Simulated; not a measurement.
Clean, relaxed (110) surface of BaTiO$_{3}$, space group Pm-3m (No. 221) (top face towards +c; atoms held fixed, by place in the list: 1, 2, 3, 4, 5, 6, 7):

```yaml
crystal:
  lattice:
    - [3.96987, 0.00000, 0.00000]
    - [0.00000, 5.61424, 0.00000]
    - [0.00000, 0.00000, 24.01780]
  atoms:
    - { symbol: O, position: [0.00000, 0.75000, 0.35390] }
    - { symbol: O, position: [0.00000, 0.25000, 0.35390] }
    - { symbol: Ba, position: [0.50000, 0.00000, 0.41234] }
    - { symbol: Ti, position: [0.00000, 0.50000, 0.41234] }
    - { symbol: O, position: [0.50000, 0.50000, 0.41234] }
    - { symbol: O, position: [0.00000, 0.25000, 0.47078] }
    - { symbol: O, position: [0.00000, 0.75000, 0.47078] }
    - { symbol: Ba, position: [0.50000, 0.50000, 0.52074] }
    - { symbol: Ti, position: [0.00000, 0.00000, 0.52072] }
    - { symbol: O, position: [0.50000, 0.00000, 0.53239] }
    - { symbol: O, position: [0.00000, 0.75234, 0.59491] }
    - { symbol: O, position: [0.00000, 0.24766, 0.59491] }
    - { symbol: Ba, position: [0.50000, 0.00000, 0.63941] }
    - { symbol: Ti, position: [0.00000, 0.50000, 0.64111] }
    - { symbol: O, position: [0.50000, 0.50000, 0.66062] }
```

Level of theory: DFT PBEsol, scalar-relativistic, plane waves, PAW. Plane waves to 420 eV, a k mesh through Γ of 7×5×1 on the computed 15-atom cell and Gaussian smearing (0.05 eV); no spin polarisation. A dipole correction removes the field between periodic images along c.

E_ads counts from the clean slab and the free adsorbate (spin-polarised where it has unpaired electrons); negative means bound. With the adsorbate the cell is lengthened along c to keep the vacuum.

Problem. N2 is put at the hollow (Ti-Ba-Ba) at (0.00, 0.83) site, one adsorbate per 22.3 Å². What structure does it relax to?

Solution. E_ads = -0.83 eV. Contacts: N–Ti 2.13 Å. Bonds within the adsorbate: N–N 1.13 Å.

```yaml
crystal:
  lattice:
    - [3.96987, 0.00000, 0.00000]
    - [0.00000, 5.61424, 0.00000]
    - [0.00000, 0.00000, 27.11780]
  atoms:
    - { symbol: O, position: [0.00000, 0.75000, 0.31345] }
    - { symbol: O, position: [0.00000, 0.25000, 0.31345] }
    - { symbol: Ba, position: [0.50000, 0.00000, 0.36521] }
    - { symbol: Ti, position: [0.00000, 0.50000, 0.36521] }
    - { symbol: O, position: [0.50000, 0.50000, 0.36521] }
    - { symbol: O, position: [0.00000, 0.25000, 0.41696] }
    - { symbol: O, position: [0.00000, 0.75000, 0.41696] }
    - { symbol: Ba, position: [0.50000, 0.49945, 0.46243] }
    - { symbol: Ti, position: [0.00000, 0.99893, 0.46150] }
    - { symbol: O, position: [0.50000, 0.00159, 0.47129] }
    - { symbol: O, position: [0.00000, 0.76058, 0.52452] }
    - { symbol: O, position: [0.00000, 0.24664, 0.52667] }
    - { symbol: Ba, position: [0.50000, 0.00088, 0.56680] }
    - { symbol: Ti, position: [0.00000, 0.50615, 0.56668] }
    - { symbol: O, position: [0.50000, 0.50092, 0.57745] }
    - { symbol: N, position: [0.00000, 0.58926, 0.64333] }
    - { symbol: N, position: [0.00000, 0.61245, 0.68472] }
```

Each end is the local minimum or symmetric point that its start leads to. This ideal cut is polar: the work functions of its two faces differ by 6.4 eV. Real polar faces reconstruct or get covered, and then bind electron donors or acceptors far more weakly. The slab is only 7.0 Å thick, so the energies aren't converged with thickness.

Spin polarisation was left out, and a magnetic state may lie lower.

Wall times, where recorded: PBEsol cell relaxation (5 atoms), 26 s on one thread; PBEsol relaxation (4 runs, 2 to 17 atoms), 28 s to 26 min each on 1 to 2 threads. They ran on Arm Neoverse N1 or Arm Neoverse V1 (where recorded). Launch command of the longest: `dft run input.yaml --threads 2 --pin off --max-ram 5120MiB --backend cpu --events-out ev --progress --plain --runs-dir out`. The times give a sense of scale, and aren't a controlled comparison. Some hosts were shared, and the program was a development build.
